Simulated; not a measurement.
**Sc2Co: computed properties**

These are results of DFT PBE, scalar-relativistic, plane waves, PAW, not measurements.

Plane waves to 420 eV, a k mesh through Γ of 8×8×8 on the computed 6-atom cell and Gaussian smearing (0.10 eV); no spin polarisation.

The structure is relaxed at this level of theory with its symmetry kept. Whether it is the stable form of this composition wasn't checked.

```
CELL_PARAMETERS angstrom
-3.15110 3.15110 2.81581
3.15110 -3.15110 2.81581
3.15110 3.15110 -2.81581
ATOMIC_POSITIONS crystal
Sc 0.67815 0.17815 0.85631
Sc 0.17815 0.32185 0.50000
Sc 0.32185 0.82185 0.14369
Sc 0.82185 0.67815 0.50000
Co 0.25000 0.25000 0.00000
Co 0.75000 0.75000 0.00000
```

Task: Formation energy from the elements' standard states (uncorrected)?

Result: -0.255 eV/atom.

Task: Density of states at the Fermi level?

Result: 7.43 states/eV per cell.

Task: Löwdin character within 0.5 eV of the Fermi level?

Result: Sc 3d 69 %, Co 3d 15 %, unprojected 8 %.

Task: Bulk modulus?

Result: 86 GPa.

Task: Its pressure derivative?

Result: 3.7.

Task: Bader charges (e)?

Result: Sc (4 in the cell) 1.04, Co (2 in the cell) -2.07.

Spin polarisation was left out, and a magnetic state may lie lower.

A ferromagnetic start lost its moments in a first run, so spin was left out; other magnetic orders weren't tried.

Cost: 9 runs of about 13 core-minutes in all, on Intel Xeon Platinum 8488C (Sapphire Rapids) (shared hosts).